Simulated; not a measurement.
MgSc:

```
Sc Mg
1.0
     3.59645    0.00000    0.00000
     0.00000    3.59645    0.00000
     0.00000    0.00000    3.59645
Sc Mg
1 1
Cartesian
  1.7982 1.7982 1.7982
  0.0000 0.0000 0.0000
```

The cell comes from a database or a generator and needn't be the stable form of this composition.

- Program: an electronic-structure code
- Task: single point
- Functional: PBE
- Potentials or basis: all-electron LAPW, scalar-relativistic
- Cutoff: 154 eV (chosen from the basis error)
- Basis error allowed: 0.001 eV/atom
- k mesh: 7 × 7 × 7
- Occupations: fermi-dirac, width 0.05 eV
- Spin: no spin polarisation

On this cell: pressure 0.0 GPa; largest force zero by symmetry; band gap on the k mesh none (metal or under the smearing width).

The same run follows on a disturbed copy (atoms moved at random, drawn with an rms of 0.05 Å):

```
CELL_PARAMETERS angstrom
3.59645 0.00000 0.00000
0.00000 3.59645 0.00000
0.00000 0.00000 3.59645
ATOMIC_POSITIONS crystal
Sc 0.50614 0.48885 0.50678
Mg 0.00351 0.00586 0.99669
```

**Question.** What changes?

**Answer.** The energy (extrapolated to zero smearing) moves by +5.0 meV/atom; pressure 0.0 GPa; largest force 0.278 eV/Å; band gap on the k mesh none (metal or under the smearing width).

Forces on the atoms (eV/Å):
```
Sc  -0.037  0.236 -0.141
Mg   0.037 -0.236  0.141
```

Stress tensor (GPa, compression positive):
```
 0.08 -0.02  0.01
-0.02  0.01 -0.07
 0.01 -0.07  0.06
```

Cost: of two timed runs behind this (PBE single point; inputs of 2 atoms), the shorter needed 1.5 s of wall time and the longer 13 s, on one thread of AMD EPYC 9R14 (Zen 4). Launch command: `dft run input.yaml --threads 1 --pin off --max-ram 3072MiB --backend cpu --events-out ev --progress --plain --runs-dir out`. The hosts were shared with other jobs. The program was a development build.
